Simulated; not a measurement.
## MgGeP2 — field gradients at the nuclei

The cell is a computed structure from the Materials Project (it need not be an observed phase), taken as it stands.

```cif
data_MgGeP2
_symmetry_space_group_name_H-M 'I-42d'
_symmetry_Int_Tables_number 122
_cell_length_a 5.7593
_cell_length_b 5.7593
_cell_length_c 10.6241
_cell_angle_alpha 90.000
_cell_angle_beta 90.000
_cell_angle_gamma 90.000
loop_
_atom_site_label
_atom_site_type_symbol
_atom_site_symmetry_multiplicity
_atom_site_Wyckoff_symbol
_atom_site_fract_x
_atom_site_fract_y
_atom_site_fract_z
Mg Mg 4 b 0.0000 0.0000 0.5000
Ge Ge 4 a 0.0000 0.0000 0.0000
P P 8 d 0.2804 0.2500 0.6250
```

One atom of each set is listed; the run and its k-mesh use a cell of 8 atoms with edges of 6.69, 6.69, 6.69 Å.

The numbers come from a DFT calculation (PBE, plane waves and PAW, scalar-relativistic, 420 eV cutoff, Γ-centred 7×7×7 k-points, Fermi–Dirac smearing 0.02 eV).

V_zz is the principal component of the electric field gradient with the largest magnitude, η = (V_xx − V_yy)/V_zz and C_Q = eQV_zz/h.

²⁵Mg: I = 5/2, Q = 199.4 mb; ⁷³Ge: I = 9/2, Q = -196.0 mb. Q values from Pyykkö, Mol. Phys. 116, 1328 (2018).

Q: Which values are expected at the nuclei?

A: 

```tsv
site	atoms	first shell	V_zz (10²¹ V/m²)	η	C_Q (MHz)
Mg	2	4 P at 2.54 Å	1.04	0.00	5.01
Ge	2	4 P at 2.33 Å	0.47	0.00	-2.23
P	4	2 Ge at 2.33 Å, 2 Mg at 2.54 Å	-8.82	0.81	–
```

An axis of threefold or higher order runs through Mg and Ge, so V_zz lies along it and η is zero.

P has no stable isotope with a ground-state quadrupole moment in the table, so no C_Q is given.

Hardware: 1 thread of Arm Neoverse N1 (aarch64; 36 cores open to the job, memory cap 3.0 GiB, no GPU), a shared host with a load of 0.9 a core. Wall time 73 s, CPU time 73 s, peak memory 0.53 GiB.
